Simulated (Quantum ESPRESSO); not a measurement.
# AgAu (P-6m2) in Quantum ESPRESSO: further runs

The runs below take AgAu through relaxation of cell and atoms, with PBEsol.

All numbers are computed with Quantum ESPRESSO 7.5; they aren't measurements. Logs are shortened: lines on timing, memory, paths and dates and some standing lists are left out, and cuts for length are marked.

**1. The crystal as given**

It takes space group P-6m2 (No. 187, hexagonal). The conventional cell has a = 2.935 Å, b = 2.935 Å, c = 4.697 Å, α = 90.00°, β = 90.00°, γ = 120.00°. Around Au (site symmetry -6m2) lie 6 Ag at 2.90 Å and 6 Au at 2.94 Å. Around Ag (site symmetry -6m2) lie 6 Au at 2.90 Å and 6 Ag at 2.94 Å.

The cell comes from a database or a generator and needn't be the stable form of this composition.

**2. Relaxation of cell and atoms, PBEsol, target pressure 20 GPa, at which the enthalpy is minimised**

pw.in

```
&CONTROL
  calculation = 'vc-relax'
  prefix = 'pwscf'
  outdir = './tmp'
  pseudo_dir = './pseudo'
  tprnfor = .true.
  tstress = .true.
  disk_io = 'low'
  nstep = 40
  forc_conv_thr = 0.0004
  etot_conv_thr = 1d-05
/
&SYSTEM
  ibrav = 0
  nat = 2
  ntyp = 2
  ecutwfc = 64
  ecutrho = 515
  nbnd = 22
  occupations = 'smearing'
  smearing = 'fd'
  degauss = 0.00367493
/
&ELECTRONS
  conv_thr = 4d-10
  electron_maxstep = 120
  mixing_beta = 0.5
/
&IONS
  ion_dynamics = 'bfgs'
/
&CELL
  cell_dynamics = 'bfgs'
  press = 200
  press_conv_thr = 0.3
/
ATOMIC_SPECIES
Au   196.9666 au_pbesol_v1.uspp.F.UPF
Ag   107.8682 ag_pbesol_v1.4.uspp.F.UPF
CELL_PARAMETERS bohr
   5.5466609953    0.0000000000    0.0000000000
  -2.7733304977    4.8035493281    0.0000000000
   0.0000000000    0.0000000000    8.8758641779
ATOMIC_POSITIONS bohr
Au     2.7733304979    1.6011831092    0.0000000000
Ag     0.0000000000    0.0000000000    4.4379320889
K_POINTS automatic
10 10 6 0 0 0
```

Potentials or basis: GBRV 1.5 PBEsol.

On the command line:

```
$ OMP_NUM_THREADS=1 mpirun -n 2 pw.x -nk 2 -in pw.in > pw.out
```

pw.out:

```text
This program is part of the open-source Quantum ESPRESSO suite
     for quantum simulation of materials; please cite
[... 13 lines left out ...]
     --------------------
     sticks:   dense  smooth     PW     G-vecs:    dense   smooth      PW
     Sum        1099     547    163                46475    16359    2707

     Using Slab Decomposition

     bravais-lattice index     =            0
     lattice parameter (alat)  =       5.5467  a.u.
     unit-cell volume          =     236.4855 (a.u.)^3
     number of atoms/cell      =            2
     number of atomic types    =            2
     number of electrons       =        30.00
     number of Kohn-Sham states=           22
     kinetic-energy cutoff     =      64.0000  Ry
     charge density cutoff     =     515.0000  Ry
     scf convergence threshold =      4.0E-10
     mixing beta               =       0.5000
     number of iterations used =            8  plain     mixing
     energy convergence thresh.=      1.0E-05
     force convergence thresh. =      4.0E-04
     press convergence thresh. =      3.0E-01
     Exchange-correlation= SLA  PW   PSX  PSC
                           (   1   4  10   8   0   0   0)
     nstep                     =           40

     celldm(1)=   5.546661  celldm(2)=   0.000000  celldm(3)=   0.000000
     celldm(4)=   0.000000  celldm(5)=   0.000000  celldm(6)=   0.000000

     crystal axes: (cart. coord. in units of alat)
               a(1) = (   1.000000   0.000000   0.000000 )
               a(2) = (  -0.500000   0.866025   0.000000 )
               a(3) = (   0.000000   0.000000   1.600218 )

     reciprocal axes: (cart. coord. in units 2 pi/alat)
               b(1) = (  1.000000  0.577350 -0.000000 )
               b(2) = (  0.000000  1.154701  0.000000 )
               b(3) = (  0.000000 -0.000000  0.624915 )

     PseudoPot. # 1 for Au read from file:
     au_pbesol_v1.uspp.F.UPF
     Pseudo is Ultrasoft + core correction, Zval = 11.0
     Generated by new atomic code, or converted to UPF format
     Using radial grid of  985 points,  7 beta functions with:
                l(1) =   0
                l(2) =   0
                l(3) =   1
                l(4) =   1
                l(5) =   2
                l(6) =   2
                l(7) =   3
     Q(r) pseudized with  6 coefficients,  rinner =    1.900   1.900   1.900
                                                       1.900   1.900   1.900
                                                       1.900

     PseudoPot. # 2 for Ag read from file:
     ag_pbesol_v1.4.uspp.F.UPF
     Pseudo is Ultrasoft + core correction, Zval = 19.0
     Generated by new atomic code, or converted to UPF format
     Using radial grid of  887 points,  6 beta functions with:
                l(1) =   0
                l(2) =   0
                l(3) =   1
                l(4) =   1
                l(5) =   2
                l(6) =   2
     Q(r) pseudized with  6 coefficients,  rinner =    1.300   1.300   1.300
                                                       1.300   1.300

     atomic species   valence    mass     pseudopotential
     Au               11.00   196.96660     Au( 1.00)
     Ag               19.00   107.86820     Ag( 1.00)

     12 Sym. Ops. (no inversion) found

   Cartesian axes

     site n.     atom                  positions (alat units)
         1        Au     tau(   1) = (   0.5000000   0.2886751   0.0000000  )
         2        Ag     tau(   2) = (   0.0000000   0.0000000   0.8001088  )

     number of k points=    56  Fermi-Dirac smearing, width (Ry)=  0.0037
                       cart. coord. in units 2pi/alat
        k(    1) = (   0.0000000   0.0000000   0.0000000), wk =   0.0033333
        k(    2) = (   0.0000000   0.0000000   0.1041525), wk =   0.0066667
        k(    3) = (   0.0000000   0.0000000   0.2083050), wk =   0.0066667
        k(    4) = (   0.0000000   0.0000000  -0.3124575), wk =   0.0033333
        k(    5) = (   0.0000000   0.1154701   0.0000000), wk =   0.0200000
        k(    6) = (   0.0000000   0.1154701   0.1041525), wk =   0.0400000
[... 48 lines left out ...]
        k(   55) = (   0.3000000   0.5196152   0.2083050), wk =   0.0400000
        k(   56) = (   0.3000000   0.5196152  -0.3124575), wk =   0.0200000

     Dense  grid:    46475 G-vectors     FFT dimensions: (  45,  45,  72)

     Smooth grid:    16359 G-vectors     FFT dimensions: (  30,  30,  45)

     Initial potential from superposition of free atoms

     starting charge      29.4998, renormalised to      30.0000
     Starting wfcs are   22 randomized atomic wfcs

     Self-consistent Calculation

     iteration #  1     ecut=    64.00 Ry     beta= 0.50
     Davidson diagonalization with overlap
     ethr =  1.00E-02,  avg # of iterations =  5.1

     total energy              =    -410.00232731 Ry
     estimated scf accuracy    <       0.86638118 Ry

     iteration #  2     ecut=    64.00 Ry     beta= 0.50
     Davidson diagonalization with overlap
     ethr =  2.89E-03,  avg # of iterations =  2.0
[... 410 lines left out ...]
     Computing stress (Cartesian axis) and pressure

          total   stress  (Ry/bohr**3)                   (kbar)     P=      -59.10
  -0.00044788  -0.00000000  -0.00000000          -65.88       -0.00       -0.00
  -0.00000000  -0.00044788  -0.00000000           -0.00      -65.88       -0.00
   0.00000000   0.00000000  -0.00030957            0.00        0.00      -45.54

     BFGS Geometry Optimization
     Energy error            =      6.2E-02 Ry
     Gradient error          =      3.4E-26 Ry/Bohr
     Cell gradient error     =      2.7E+02 kbar

     number of scf cycles    =   1
     number of bfgs steps    =   0

     enthalpy           new  =    -409.9858783224 Ry

     new trust radius        =       0.1389755392 bohr
     new conv_thr            =       0.0000000004 Ry
[... 180 lines left out ...]
          k = 0.0000 0.4837-0.3261 (  2054 PWs)   bands (ev):

   -73.2833 -36.8854 -36.8016 -36.7631  11.2878  11.6486  12.5062  12.6659
    14.5715  14.9620  15.4262  15.7260  15.8536  16.6904  17.7425  18.4426
    25.1124  26.0708  33.1977  33.3117  33.3663  34.0998

          k =-0.0000-0.6047-0.0000 (  2048 PWs)   bands (ev):

   -73.2815 -36.9027 -36.7996 -36.7673  11.2801  11.8365  11.9212  13.5356
    14.0820  14.3524  14.6583  15.8966  16.5259  16.9906  18.9071  20.5775
    25.7370  26.6078  28.4982  29.4265  30.9925  34.5879

          k =-0.0000-0.6047 0.1087 (  2042 PWs)   bands (ev):

   -73.2815 -36.9026 -36.7994 -36.7673  11.2036  11.6110  12.4467  13.1949
    13.6847  14.4379  15.6457  15.8798  16.2821  16.9962  18.7276  20.4673
    24.7214  25.7667  29.9267  30.2687  31.5875  34.9681

          k =-0.0000-0.6047 0.2174 (  2052 PWs)   bands (ev):

   -73.2815 -36.9025 -36.7994 -36.7674  11.1230  11.6713  12.4475  12.7230
    14.1059  14.9346  15.5582  15.9791  16.4931  16.9988  18.5035  20.0412
    23.4331  24.9098  31.2532  32.6136  32.7164  35.1674

          k =-0.0000-0.6047-0.3261 (  2048 PWs)   bands (ev):

   -73.2815 -36.9023 -36.7994 -36.7674  11.2046  11.5328  12.4212  12.5758
    14.5715  15.0191  15.7414  15.9577  16.1459  16.9986  19.0894  19.2969
    22.9810  24.5640  32.6813  33.3963  33.5804  33.6378

          k = 0.1047 0.1814 0.0000 (  2049 PWs)   bands (ev):

   -73.2949 -36.8156 -36.7696 -36.7355   9.7519  11.8509  13.1344  13.8432
    13.9131  14.0868  14.2665  14.3470  14.8177  14.8837  16.3359  20.6037
    23.1922  32.5294  32.8420  36.6933  36.7538  37.1533
[... 2022 lines left out ...]
          total   stress  (Ry/bohr**3)                   (kbar)     P=      199.94
   0.00135935   0.00000000   0.00000000          199.97        0.00        0.00
   0.00000000   0.00135935  -0.00000000            0.00      199.97       -0.00
   0.00000000  -0.00000000   0.00135886            0.00       -0.00      199.89

     Energy error            =      1.1E-06 Ry
     Gradient error          =      3.6E-26 Ry/Bohr
     Cell gradient error     =      1.1E-01 kbar

     bfgs converged in   6 scf cycles and   5 bfgs steps
     (criteria: energy <  1.0E-05 Ry, force <  4.0E-04 Ry/Bohr, cell <  3.0E-01 kbar)

     End of BFGS Geometry Optimization

     Final enthalpy           =    -410.0192478485 Ry

Begin final coordinates
     new unit-cell volume =    204.27805 a.u.^3 (    30.27088 Ang^3 )
     density =     16.72201 g/cm^3

CELL_PARAMETERS (bohr)
   5.244757508   0.000000000   0.000000000
  -2.622378754   4.542093238  -0.000000000
  -0.000000000  -0.000000000   8.575120577

ATOMIC_POSITIONS (bohr)
Au               2.6223787541        1.5140310793        0.0000000000
Ag              -0.0000000000       -0.0000000000        4.2875602885
End final coordinates

     Final scf calculation at the relaxed structure.
     The G-vectors are recalculated for the final unit cell
     Results may differ from those at the preceding step.

     G-vector sticks info
     --------------------
     sticks:   dense  smooth     PW     G-vecs:    dense   smooth      PW
     Sum         967     499    151                40255    14161    2347

     Using Slab Decomposition

     bravais-lattice index     =            0
     lattice parameter (alat)  =       5.5467  a.u.
     unit-cell volume          =     204.2780 (a.u.)^3
     number of atoms/cell      =            2
     number of atomic types    =            2
     number of electrons       =        30.00
     number of Kohn-Sham states=           22
     kinetic-energy cutoff     =      64.0000  Ry
     charge density cutoff     =     515.0000  Ry
     scf convergence threshold =      4.0E-12
     mixing beta               =       0.5000
     number of iterations used =            8  plain     mixing
     press convergence thresh. =      3.0E-01
     Exchange-correlation= SLA  PW   PSX  PSC
                           (   1   4  10   8   0   0   0)

     celldm(1)=   5.546661  celldm(2)=   0.000000  celldm(3)=   0.000000
     celldm(4)=   0.000000  celldm(5)=   0.000000  celldm(6)=   0.000000

     crystal axes: (cart. coord. in units of alat)
               a(1) = (   0.945570   0.000000   0.000000 )
               a(2) = (  -0.472785   0.818888  -0.000000 )
               a(3) = (  -0.000000  -0.000000   1.545997 )

     reciprocal axes: (cart. coord. in units 2 pi/alat)
               b(1) = (  1.057563  0.610584  0.000000 )
               b(2) = ( -0.000000  1.221168  0.000000 )
               b(3) = ( -0.000000  0.000000  0.646832 )

     PseudoPot. # 1 for Au read from file:
     au_pbesol_v1.uspp.F.UPF
     Pseudo is Ultrasoft + core correction, Zval = 11.0
     Generated by new atomic code, or converted to UPF format
     Using radial grid of  985 points,  7 beta functions with:
                l(1) =   0
                l(2) =   0
                l(3) =   1
                l(4) =   1
                l(5) =   2
                l(6) =   2
                l(7) =   3
     Q(r) pseudized with  6 coefficients,  rinner =    1.900   1.900   1.900
                                                       1.900   1.900   1.900
                                                       1.900

     PseudoPot. # 2 for Ag read from file:
     ag_pbesol_v1.4.uspp.F.UPF
     Pseudo is Ultrasoft + core correction, Zval = 19.0
     Generated by new atomic code, or converted to UPF format
     Using radial grid of  887 points,  6 beta functions with:
                l(1) =   0
                l(2) =   0
                l(3) =   1
                l(4) =   1
                l(5) =   2
                l(6) =   2
     Q(r) pseudized with  6 coefficients,  rinner =    1.300   1.300   1.300
                                                       1.300   1.300

     atomic species   valence    mass     pseudopotential
     Au               11.00   196.96660     Au( 1.00)
     Ag               19.00   107.86820     Ag( 1.00)

     12 Sym. Ops. (no inversion) found

   Cartesian axes

     site n.     atom                  positions (alat units)
         1        Au     tau(   1) = (   0.4727851   0.2729626   0.0000000  )
         2        Ag     tau(   2) = (  -0.0000000  -0.0000000   0.7729984  )

     number of k points=    56  Fermi-Dirac smearing, width (Ry)=  0.0037
                       cart. coord. in units 2pi/alat
        k(    1) = (   0.0000000   0.0000000   0.0000000), wk =   0.0033333
        k(    2) = (  -0.0000000   0.0000000   0.1078053), wk =   0.0066667
        k(    3) = (  -0.0000000   0.0000000   0.2156106), wk =   0.0066667
        k(    4) = (   0.0000000  -0.0000000  -0.3234159), wk =   0.0033333
        k(    5) = (  -0.0000000   0.1221168   0.0000000), wk =   0.0200000
        k(    6) = (  -0.0000000   0.1221168   0.1078053), wk =   0.0400000
[... 48 lines left out ...]
        k(   55) = (   0.3172689   0.5495258   0.2156106), wk =   0.0400000
        k(   56) = (   0.3172689   0.5495258  -0.3234159), wk =   0.0200000

     Dense  grid:    40255 G-vectors     FFT dimensions: (  40,  40,  64)

     Smooth grid:    14161 G-vectors     FFT dimensions: (  27,  27,  45)

     Initial potential from superposition of free atoms

     starting charge      29.4998, renormalised to      30.0000
     Starting wfcs are   22 randomized atomic wfcs

     Self-consistent Calculation

     iteration #  1     ecut=    64.00 Ry     beta= 0.50
     Davidson diagonalization with overlap
     c_bands:  1 eigenvalues not converged
     ethr =  1.00E-06,  avg # of iterations = 15.2

     total energy              =    -410.04200549 Ry
     estimated scf accuracy    <       0.77248190 Ry

     iteration #  2     ecut=    64.00 Ry     beta= 0.50
     Davidson diagonalization with overlap
     ethr =  2.57E-03,  avg # of iterations =  2.0

     total energy              =    -410.25320438 Ry
     estimated scf accuracy    <       0.17410407 Ry
[... 428 lines left out ...]
     Computing stress (Cartesian axis) and pressure

          total   stress  (Ry/bohr**3)                   (kbar)     P=      198.88
   0.00134977   0.00000000  -0.00000000          198.56        0.00       -0.00
   0.00000000   0.00134977  -0.00000000            0.00      198.56       -0.00
   0.00000000   0.00000000   0.00135628            0.00        0.00      199.52

=------------------------------------------------------------------------------=
   JOB DONE.
=------------------------------------------------------------------------------=
```

Wall time 2.4 min (2 MPI ranks of Intel Xeon Platinum 8559C (Emerald Rapids), shared host); peak memory 0.48 GiB.

Results:

```yaml
Free_energy: -5582.3434 eV
Relaxed_volume: 15.14 Å³/atom
Relaxed_cell: a = 2.775 Å, b = 2.775 Å, c = 4.538 Å, α = 90.00°, β = 90.00°, γ = 120.00°
Space_group_after_relaxing_to_0.05_Å: P-6m2 (No. 187)
Energy_change_on_relaxing_the_enthalpy_is_what_falls: +70.9 meV/atom
Ionic_steps: 6
Pressure_after_relaxing: 19.9 GPa
Band_gap_on_the_k_mesh: none (metal or under the smearing width)
```

Stress tensor (GPa, compression positive):
```
19.86  0.00  0.00
 0.00 19.86  0.00
 0.00  0.00 19.95
```

The path:
```csv
step,energy change (eV),largest force (eV/Å),pressure (GPa),volume (Å³)
1,0.0000,0.0000,-5.91,35.04
2,0.1056,0.0000,17.22,30.61
3,0.1599,0.0000,21.15,30.14
4,0.1481,0.0000,20.40,30.23
5,0.1417,0.0000,19.99,30.27
6,0.1418,0.0000,19.99,30.27
```

Final structure:
```
CELL_PARAMETERS angstrom
2.77541 0.00000 0.00000
-1.38770 2.40357 0.00000
0.00000 0.00000 4.53776
ATOMIC_POSITIONS crystal
Au 0.66667 0.33333 0.00000
Ag 0.00000 0.00000 0.50000
```

Levels at points of the mesh, in eV from the Fermi level:
| k point | band 11 | band 12 | band 13 | band 14 | band 15 | band 16 | band 17 | band 18 | band 19 | band 20 |
| --- | --- | --- | --- | --- | --- | --- | --- | --- | --- | --- |
| (0.00, 0.00, 0.00) | -4.76 | -4.27 | -4.27 | -2.60 | -2.60 | -1.15 | 4.11 | 15.08 | 17.31 | 18.16 |
| (0.00, 0.00, -0.50) | -5.21 | -5.20 | -3.42 | -3.42 | -2.86 | -2.86 | 11.62 | 12.58 | 15.09 | 16.44 |
| (0.00, -0.50, 0.00) | -4.19 | -2.89 | -2.35 | -1.78 | 0.13 | 1.88 | 6.85 | 7.72 | 9.66 | 10.87 |
| (0.00, -0.50, -0.50) | -3.11 | -2.84 | -2.71 | -1.77 | 0.26 | 0.48 | 4.30 | 5.83 | 14.05 | 14.36 |

The run has no spin-orbit coupling, so splittings on Au are missing.

**3. Relaxation of cell and atoms, PBEsol, target pressure 30 GPa, at which the enthalpy is minimised**

Changes to pw.in since step 2:

```diff
@@ -33,3 +33,3 @@
   cell_dynamics = 'bfgs'
-  press = 200
+  press = 300
   press_conv_thr = 0.3
```

Potentials or basis: GBRV 1.5 PBEsol.

On the command line:

```
$ OMP_NUM_THREADS=1 mpirun -n 2 pw.x -nk 2 -in pw.in > pw.out
```

Wall time 2 min (2 MPI ranks of Intel Xeon Platinum 8559C (Emerald Rapids), shared host); peak memory 0.48 GiB.

Results (log left out):

- Free energy: -5582.1742 eV
- Relaxed volume: 14.61 Å³/atom
- Relaxed cell: a = 2.742 Å, b = 2.742 Å, c = 4.488 Å, α = 90.00°, β = 90.00°, γ = 120.00°
- Space group after relaxing (to 0.05 Å): P-6m2 (No. 187)
- Energy change on relaxing (the enthalpy is what falls): +152.3 meV/atom
- Ionic steps: 6
- Pressure after relaxing: 29.8 GPa
- Band gap on the k mesh: none (metal or under the smearing width)

Stress tensor (GPa, compression positive):
```
29.71  0.00  0.00
 0.00 29.71  0.00
 0.00  0.00 29.85
```

The path:
```
step  energy change (eV)  largest force (eV/Å)  pressure (GPa)  volume (Å³)
   1              0.0000                0.0000           -5.91        35.04
   2              0.3499                0.0000           32.41        29.01
   3              0.2891                0.0000           29.08        29.32
   4              0.2952                0.0000           29.47        29.27
   5              0.3051                0.0000           30.02        29.22
   6              0.3046                0.0000           30.00        29.22
```

Final structure:
```xyz
2
Lattice="2.7420 0.0000 0.0000 -1.3710 2.3746 0.0000 0.0000 0.0000 4.4875" Properties=species:S:1:pos:R:3 pbc="T T T"
Au    1.3710    0.7915    0.0000
Ag    0.0000    0.0000    2.2438
```

Levels at points of the mesh, in eV from the Fermi level:
| k point | band 13 | band 14 | band 15 | band 16 | band 17 | band 18 |
| --- | --- | --- | --- | --- | --- | --- |
| (0.00, 0.00, 0.00) | -4.42 | -2.67 | -2.67 | -1.33 | 4.30 | 15.05 |
| (0.00, 0.00, -0.50) | -3.52 | -3.52 | -2.94 | -2.94 | 11.80 | 12.84 |
| (0.00, -0.50, 0.00) | -2.40 | -1.79 | 0.12 | 1.98 | 6.98 | 7.86 |
| (0.00, -0.50, -0.50) | -2.79 | -1.79 | 0.18 | 0.40 | 4.53 | 6.05 |

Caveat: the volume moved by over 15 % at a fixed basis, so the end points are rough.
